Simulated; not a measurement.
All numbers below come from DFT PBE, scalar-relativistic, plane waves, PAW. Settings: cutoff 420 eV, Γ-centred meshes no coarser than 0.19 Å⁻¹ for metals and 0.3 Å⁻¹ for insulators (2π included), Gaussian smearing.

These are static lattice energies at zero pressure. Only the structures computed here compete, so a lower one can exist. The k mesh leaves about 4 meV/atom of noise in metals. No run is spin-polarised.

Task: Which of these relaxed structures of Ti2S is the lowest in energy?
A.

```
Ti S
1.0
     1.58486    0.91502    5.53957
    -1.58486    0.91502    5.53957
     0.00000   -1.83004    5.53957
Ti S
2 1
Cartesian
  0.0000 0.0000 12.7349
  0.0000 0.0000 9.4117
  0.0000 0.0000 0.0111
```

B.

```
Ti S
1.0
    11.36172    0.00000    0.00000
     0.00000   14.02788    0.00000
     0.00000    0.00000    3.32339
Ti S
24 12
Direct
  0.41303 0.75563 0.50000
  0.38073 0.07769 0.50000
  0.80973 0.20828 0.00000
  0.46963 0.38968 0.00000
  0.08697 0.25563 0.00000
  0.61927 0.92231 0.50000
  0.58870 0.07922 0.00000
  0.91303 0.74437 0.00000
  0.91130 0.57922 0.50000
  0.84645 0.97988 0.00000
  0.30973 0.29172 0.50000
  0.08870 0.42078 0.50000
  0.03037 0.88968 0.50000
  0.96963 0.11032 0.50000
  0.19027 0.79172 0.00000
  0.65355 0.47988 0.50000
  0.69027 0.70828 0.50000
  0.34645 0.52012 0.50000
  0.41130 0.92078 0.00000
  0.53037 0.61032 0.00000
  0.58697 0.24437 0.50000
  0.88073 0.42231 0.00000
  0.15355 0.02012 0.00000
  0.11927 0.57769 0.00000
  0.56730 0.79395 0.00000
  0.06730 0.70605 0.50000
  0.43270 0.20605 0.00000
  0.75460 0.58849 0.00000
  0.81485 0.85055 0.50000
  0.93270 0.29395 0.50000
  0.18515 0.14945 0.50000
  0.74540 0.08849 0.50000
  0.31485 0.64945 0.00000
  0.25460 0.91151 0.50000
  0.68515 0.35055 0.00000
  0.24540 0.41151 0.00000
```

Result: B. The Pnnm (No. 58) one; the other lies 173 meV/atom higher.

Cost: 4 of the runs behind this (PBE cell relaxation; inputs of 3 to 36 atoms) took 50 s to 14 min of wall time each, on 1 to 8 threads of various AMD EPYC and Arm Neoverse processors (where recorded). Launch command of the longest: `dft run input.yaml --threads 8 --pin off --max-ram 20480MiB --backend cpu --events-out ev --progress --plain --runs-dir out`. Some hosts were shared, so the times are rough. The program was a development build.
